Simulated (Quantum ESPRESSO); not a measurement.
The system is IrRu.

```
CELL_PARAMETERS angstrom
1.34814 0.77835 4.42578
-1.34814 0.77835 4.42578
0.00000 -1.55670 4.42578
ATOMIC_POSITIONS crystal
Ir 0.00000 0.00000 0.00000
Ru 0.50000 0.50000 0.50000
```

The cell comes from a database or a generator and needn't be the stable form of this composition.

| Item | Value |
| --- | --- |
| Program | Quantum ESPRESSO 7.5 |
| Task | Wannier functions |
| Functional | PBEsol |
| Potentials or basis | GBRV 1.5 PBEsol |
| Cutoff | 612 eV |
| Density cutoff | 4898 eV |
| k mesh | 9 × 9 × 9 |
| Occupations | fermi-dirac, width 0.05 eV |
| Spin | no spin polarisation |
| Mixing beta | 0.5 |
| Most SCF iterations | 120 |
| SCF threshold | 4e-10 Ry |
| k mesh for the Wannier functions | 7 × 7 × 7 |
| Projections | Ir spd, Ru spd |

Start: atomic projections with disentanglement, frozen window up to 2.0 eV over the reference level; the lowest 7 bands are left out. The reference level is the Fermi level, or the middle of the gap.

Problem. With atomic projections with disentanglement, how many functions result, how localised are they, and how well do they interpolate the bands?

Solution. 18 functions with spreads from 0.69 to 3.23 Å², 29.7 Å² in all; they miss the direct bands by 50 meV (root mean square).

Wannier functions:
```
function  nearest atom  distance (Å)  spread (Å²)  on-site energy from the reference level (eV)
       1          1 Ir          0.04         1.86                                          2.09
       2          1 Ir          0.03         2.66                                         12.49
       3          1 Ir          0.09         2.84                                         12.80
       4          1 Ir          0.06         2.88                                         12.79
       5          1 Ir          0.00         0.84                                         -0.98
       6          1 Ir          0.01         0.92                                         -1.66
       7          1 Ir          0.00         0.92                                         -1.66
       8          1 Ir          0.00         0.85                                         -1.32
       9          1 Ir          0.00         0.85                                         -1.34
      10          2 Ru          0.05         2.14                                          5.46
      11          2 Ru          0.06         2.78                                         14.46
      12          2 Ru          0.08         3.23                                         14.13
      13          2 Ru          0.10         3.19                                         14.17
      14          2 Ru          0.00         0.79                                         -0.53
      15          2 Ru          0.00         0.79                                         -0.72
      16          2 Ru          0.00         0.79                                         -0.71
      17          2 Ru          0.00         0.69                                         -0.02
      18          2 Ru          0.01         0.69                                         -0.03
```

Parts of the spread (Å²): invariant 17.35, diagonal 0.028, off-diagonal 12.32, total 29.71. Against the direct bands the interpolation misses by 50 meV (root mean square) and 640 meV at most, for states up to 1 eV over the reference level.

Caveat: spin-orbit coupling is left out, which moves the levels of the heavy elements; the Wannier minimisation didn't converge.

Time and hardware: the Quantum ESPRESSO run behind this (2 atoms in its input) took 11 min (wall time) on one thread of Intel Xeon Platinum 8488C (Sapphire Rapids). The host was shared with other jobs, which can slow a run.
